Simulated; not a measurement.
# LiMnAs (P4/nmm): equation of state

The task here is to estimate one member of a computed series from the others.

Program: an electronic-structure code. Level of theory: DFT PBE, scalar-relativistic, plane waves, PAW. These are calculated values, not measurements.

Spin polarisation is switched off on purpose; where the compound carries moments, volume, stiffness and gap are then not the real material's.

**The system as given**

It takes space group P4/nmm (No. 129, tetragonal). Conventional cell: a = 3.849 Å, b = 3.849 Å, c = 6.139 Å, α = 90.00°, β = 90.00°, γ = 90.00°. Li (site symmetry -4m2) has 4 As at 2.56 Å and 4 Li at 2.72 Å as nearest neighbours. Mn (site symmetry -4m2) is surrounded by 4 As at 2.37 Å and 4 Mn at 2.72 Å. Around As (site symmetry 4mm) lie 4 Mn at 2.37 Å and 4 Li at 2.56 Å.

Coordinates:

```
CELL_PARAMETERS angstrom
3.84869 0.00000 0.00000
0.00000 3.84869 0.00000
0.00000 0.00000 6.13896
ATOMIC_POSITIONS crystal
Li 0.00000 0.00000 0.50000
Li 0.50000 0.50000 0.50000
Mn 0.00000 0.00000 0.00000
Mn 0.50000 0.50000 0.00000
As 0.00000 0.50000 0.77411
As 0.50000 0.00000 0.22589
```

This cell comes from an earlier session at PBE: 15.155 Å³/atom at 0.00 GPa, on a 10×10×8 mesh.

Volume factors to run: 0.980, 1.020, 0.960, 1.040.

The first run:

The input, input.yaml:

```yaml
crystal:
  lattice:
    - [3.8228609131, 0.0, 0.0]
    - [0.0, 3.8228609131, 0.0]
    - [0.0, 0.0, 6.0977567805]
  atoms:
    - { symbol: Li, position: [0.0, 0.0, 0.5] }
    - { symbol: Li, position: [0.5, 0.5, 0.5] }
    - { symbol: Mn, position: [0.0, 0.0, 0.0] }
    - { symbol: Mn, position: [0.5, 0.5, 0.0] }
    - { symbol: As, position: [0.0, 0.5, 0.7741141214] }
    - { symbol: As, position: [0.5, 0.0, 0.2258858786] }
basis:
  ecutwfc: 420
  ecutrho_ratio: 4
kpoints:
  mp_grid: { grid: [10, 10, 8] }
hamiltonian:
  xc: pbe
scf:
  occupations: { method: gaussian, width: 0.05 }
output:
  forces: true
  stress: true
  eigenvalues: true
relax:
  f_tol: 0.01
  max_steps: 40
  cell: { stress_tol: 0.1, fix: [volume] }
```

On the command line:

```bash
$ dft run input.yaml --threads 1 --pin off --max-ram 2560MiB --backend cpu --events-out ev --progress --plain --runs-dir out
```

Among the steps run: Scaling the volume by 0.980; Volume × 1.020; At 0.960 of the relaxed volume; At 1.040 of the relaxed volume.

One of the session's tables, all rows but one given; the rest of the session is left out.

It belongs to the step «The fit». 

| volume (Å³/atom) | energy (meV/atom) | pressure (GPa) |
| --- | --- | --- |
| 14.549 | 6.25 | 3.47 |
| 14.852 | 1.49 | 1.64 |
| 15.155 | 0.00 | 0.00 |
| 15.459 | ? | ? |
| 15.762 | 5.47 | -2.78 |

Estimate the missing values for volume (Å³/atom) = 15.459.

Worked estimate for «energy (meV/atom)». A straight line through the neighbours (15.155, 0.00) and (15.762, 5.47) gives 0.00 + (5.47 − 0.00) × (15.459 − 15.155) / (15.762 − 15.155) = 2.74; a parabola fitted to 3 rows on both sides gives 1.33.

As computed: energy (meV/atom): 1.44; pressure (GPa): -1.48. In «energy (meV/atom)» the line misses by +1.30 and the parabola by -0.11.

Cost: 5 of the runs behind this (inputs of 6 atoms) took 45 s to 1.7 min of wall time each (median 46 s), on one thread of Intel Xeon 6975P-C (Granite Rapids). The hosts were shared with other jobs. The program was a development build.
